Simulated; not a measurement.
# Zone-centre phonons of AlGaAs₂ at 25 GPa: input and output

Level of theory: DFT PBEsol, scalar-relativistic, plane waves, PAW.

Launched with:
```bash
dft run input.yaml --threads 2 --pin off --max-ram 6144MiB --backend cpu --events-out ev --progress --plain --runs-dir out
```

Input (bare energies are in eV):
```yaml
crystal:
  lattice:
    - [1.8631839116, 1.0757097329, 6.0814791797]
    - [-1.8631839116, 1.0757097329, 6.0814791797]
    - [0.0, -2.1514194659, 6.0814791797]
  atoms:
    - { symbol: Al, position: [0.9998108044, 0.9998108044, 0.9998108044] }
    - { symbol: Ga, position: [0.5000655273, 0.5000655273, 0.5000655273] }
    - { symbol: As, position: [0.1249874152, 0.1249874152, 0.1249874152] }
    - { symbol: As, position: [0.6251372532, 0.6251372532, 0.6251372532] }
basis:
  ecutwfc: 420
kpoints:
  mp_grid: { grid: [12, 12, 12] }
hamiltonian:
  xc: pbesol
scf:
  occupations: { method: fixed }
output:
  eigenvalues: true
phonons:
  method: dfpt
  dielectric: true
  rigid_motions: translations
  eigenvectors: true
```

The end of the output:
```
--- Phonons (Γ-DFPT): 8 representative perturbations + reference, on 476 of 1728 k-points (Σ response iterations 30) ---
  k mesh reduced under 2 symmetry operations, with k and −k counted as one. Each operation leaves every solved perturbation unchanged. A smaller set is not considered because the run solves the response ...
  ASR residual: 9.494e-5 → 0.000e0 eV/Å²; symmetrization residual: 1.082e-4 eV/Å²
  ASR residual per site (eV/Å²): 9.49e-5 8.82e-6 8.32e-5 6.00e-5
  Γ frequencies (cm⁻¹): -25.29 -25.29 0.00 0.00 0.00 233.89 324.95 337.55 337.55 460.92 460.92 462.83
  ε∞ (high-frequency dielectric tensor):
        9.994517     0.000000     0.000000
        0.000000     9.994517     0.000000
        0.000000     0.000000     9.986078
  softest optical mode at Γ: -25.29 cm⁻¹; the repairs (sum rule, projections) moved no ω² at Γ by more than (3.75 cm⁻¹)²
  Born effective charges Z* (e; rows j = field, columns β = displacement):
    site 0:
         1.94355   -0.00000    0.00000
         0.00000    1.94355   -0.00000
         0.00000   -0.00000    2.02633
    site 1:
         1.81414    0.00000    0.00000
         0.00000    1.81414    0.00000
         0.00000    0.00000    1.80963
    site 2:
        -1.81832   -0.00000    0.00000
         0.00000   -1.81832   -0.00000
         0.00000   -0.00000   -1.81630
    site 3:
        -1.93937   -0.00000    0.00000
        -0.00000   -1.93937    0.00000
         0.00000    0.00000   -2.01965
  Z* charge neutrality: 2.376e-3 e pre-enforcement
  solved inside a basis spanned on kpoints, on 14×14×14 k-points, its susceptibility summed on 16×16×16: ε∞ is read to err by 4.6e-2, Z* by 1.7e-2 e (field_mesh: kpoints solves on kpoints); Z* is corrected for ...
  optical modes at Γ without the LO–TO term, one row a degenerate level:
      ω (cm⁻¹) modes IR ((D/Å)²/amu)
        -25.29      2             0.0001
        233.89      1             0.0105
        324.95      1             2.0228
        337.55      2             4.3611
        460.92      2             8.6291
        462.83      1             4.8331
  optical modes at Γ + LO–TO along q̂ = [1.0000, 0.0000, 0.0000]:
      ω (cm⁻¹) modes IR ((D/Å)²/amu)
        -25.29      1             0.0001
        -25.29      1             0.0000
        233.89      1             0.0105
        324.95      1             2.0228
        337.55      1             2.1805
        345.75      1             1.6791
        460.92      1             4.3146
        462.83      1             4.8331
        475.19      1             4.8161
  optical modes at Γ + LO–TO along q̂ = [0.0000, 1.0000, 0.0000]:
      ω (cm⁻¹) modes IR ((D/Å)²/amu)
        -25.29      1             0.0001
        -25.29      1             0.0000
        233.89      1             0.0105
        324.95      1             2.0228
        337.55      1             2.1805
        345.75      1             1.6791
        460.92      1             4.3146
        462.83      1             4.8331
        475.19      1             4.8161
  optical modes at Γ + LO–TO along q̂ = [0.0000, 0.0000, 1.0000]:
      ω (cm⁻¹) modes IR ((D/Å)²/amu)
        -25.29      2             0.0001
        233.95      1             0.0073
        332.85      1             1.5581
        337.55      2             4.3611
        460.92      2             8.6291
        478.58      1             5.3010
```

It took 20 min on 2 threads of Intel(R) Xeon(R) Platinum 8259CL CPU @ 2.50GHz (Skylake/Cascade Lake), on a shared host, peak memory 4.3 GiB.

Other phases may be more stable at this pressure. The run warned that the force constants aren't converged on this k mesh, so the frequencies and all that is formed from them are rough. The bands were filled as in an insulator; under compression the gap may have closed between mesh points.

Negative frequencies stand for imaginary ones: the cell is unstable against these modes.